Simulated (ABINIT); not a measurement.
Crystal: PIr2.

```
Ir P
1.0
     0.00000    2.76750    2.76750
     2.76750    0.00000    2.76750
     2.76750    2.76750    0.00000
Ir P
2 1
Direct
  0.75000 0.75000 0.75000
  0.25000 0.25000 0.25000
  0.00000 0.00000 0.00000
```

Base run:

* Program: ABINIT 10.8.3 (patched build)
* Functional: PBE
* Potentials or basis: JTH PAW PBE v2.0
* Cutoff: 544 eV
* k mesh: 8 × 8 × 8
* Occupations: fermi-dirac, width 0.05 eV
* Spin: no spin polarisation

Its results: band gap on the k mesh none (metal or under the smearing width); pressure 8.3 GPa.

**Question.** After a change of settings the same cell gave: band gap on the k mesh none (metal or under the smearing width); pressure 9.3 GPa. Which change was it?
A. functional from PBE to revPBE
B. functional from PBE to LDA; potentials or basis from JTH PAW PBE v2.0 to JTH PAW LDA v2.0
C. functional from PBE to WC
D. functional from PBE to PW91

**Answer.** D.

Caveats: the PAW data sets were made with another functional, which shifts forces and pressure a little (some runs); spin-orbit coupling is left out, which moves the levels of the heavy elements (some runs).

The runs don't all hold the same shells in valence.

Run times: 7 timed runs behind this (inputs of 3 atoms) needed 29 s to 7.2 min of wall time each (median 2.1 min), on one thread of Arm Neoverse V1. Among them: PBE single point, 37 s; LDA band structure, 2.1 min; PW91 band structure, 2.3 min; PBE band structure, 7.2 min. Each time covers all that its run computed. The hosts were shared with other jobs.
